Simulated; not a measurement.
# MgTi2O5, a database entry at a rescaled volume

```
CELL_PARAMETERS angstrom
1.90247 4.94184 0.00000
1.90247 -4.94184 0.00000
0.00000 0.00000 -10.14988
ATOMIC_POSITIONS crystal
Mg 0.19430 0.80570 0.75000
Mg 0.80570 0.19430 0.25000
Ti 0.13410 0.86590 0.43430
Ti 0.86590 0.13410 0.93430
Ti 0.86590 0.13410 0.56570
Ti 0.13410 0.86590 0.06570
O 0.77750 0.22250 0.75000
O 0.22250 0.77750 0.25000
O 0.04580 0.95420 0.88600
O 0.95420 0.04580 0.38600
O 0.95420 0.04580 0.11400
O 0.04580 0.95420 0.61400
O 0.31300 0.68700 0.93620
O 0.68700 0.31300 0.43620
O 0.68700 0.31300 0.06380
O 0.31300 0.68700 0.56380
```

Single point with r2SCAN, no spin polarisation. Cutoff 500 eV, PAW datasets, 6×6×4 Γ-centred k mesh, fermi-dirac filling (width 0.1 eV).

**Electronic structure.** The gap is 2.98 eV, indirect (the least direct gap found is 3.07 eV). A semilocal functional usually gives too small a gap.
**Formation energy.** -3.26 eV an atom against the elements' usual phases (free molecules for gases, crystals otherwise, with no correction for O₂ or N₂), so it is bound against them; other compounds may still compete. Relaxing would lower it.
**Stress.** The pressure is -9.8 GPa (compression positive), so with the atoms held at these fractions the cell would first shrink; the forces are large, so a full relaxation may end otherwise. The principal stresses -11.0, -9.3, -9.2 GPa differ, so its shape would change too.
**Band edges.** Within 0.7 eV of the edges, the states project mainly on O p (95 %) below the gap and on Ti d (89 %) above it.

Origin: a database entry at a rescaled volume.

The run behind this (16 atoms in its input) took 2.1 min of wall time on one thread of Arm Neoverse V1, with a peak memory of 1.2 GiB. Command: `dft run input.yaml --threads 1 --pin off --max-ram 2560MiB --backend cpu --events-out ev --progress --plain --runs-dir out`. The host was shared with other jobs. The program was a development build.
